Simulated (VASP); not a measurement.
**ZrH: single point with PBE**

ZrH:

```xyz
4
Lattice="3.2428 0.0000 0.0000 0.0000 3.2428 0.0000 0.0000 0.0000 4.9480" Properties=species:S:1:pos:R:3 pbc="T T T"
Zr    0.0000    1.6214    0.0000
Zr    1.6214    0.0000    2.4740
H     0.0000    0.0000    3.7110
H     0.0000    0.0000    1.2370
```

| Property | Result |
| --- | --- |
| Program | VASP 6.6.1 |
| Task | single point |
| Functional | PBE |
| Potentials or basis | VASP PAW PBE potentials, release 64 (Zr_sv, H) |
| Cutoff | 520 eV |
| k mesh | 6 × 6 × 4 |
| Occupations | gaussian, width 0.05 eV |
| Spin | no spin polarisation |
| Further INCAR settings | ALGO = Fast; EDIFF = 1e-05 |

- Pressure: 1.0 GPa
- Band gap on the k mesh: none (metal or under the smearing width)

Stress tensor (GPa, compression positive):
```
0.62 0.00 0.00
0.00 0.62 0.00
0.00 0.00 1.90
```

Levels at points of the mesh, in eV from the Fermi level:
| k point | band 11 | band 12 | band 13 | band 14 | band 15 | band 16 |
| --- | --- | --- | --- | --- | --- | --- |
| (0.00, 0.00, 0.00) | -2.95 | -2.86 | 0.10 | 0.72 | 0.72 | 2.33 |
| (0.50, 0.00, 0.00) | -1.91 | -0.71 | -0.52 | -0.21 | 1.72 | 1.96 |
| (0.50, 0.50, 0.00) | -2.86 | -2.86 | -1.84 | 2.86 | 4.05 | 4.37 |
| (0.00, 0.00, 0.50) | -1.70 | -1.70 | 0.08 | 0.08 | 1.83 | 1.83 |
| (0.50, 0.00, 0.50) | -2.73 | -0.09 | 0.31 | 0.57 | 0.63 | 1.12 |
| (0.50, 0.50, 0.50) | -1.91 | -1.91 | -0.30 | -0.30 | 1.65 | 1.65 |

It took 20 s on 1 thread of Intel(R) Xeon(R) Platinum 8375C CPU @ 2.90GHz (Ice Lake), with other jobs on the host, peak memory 0.16 GiB.
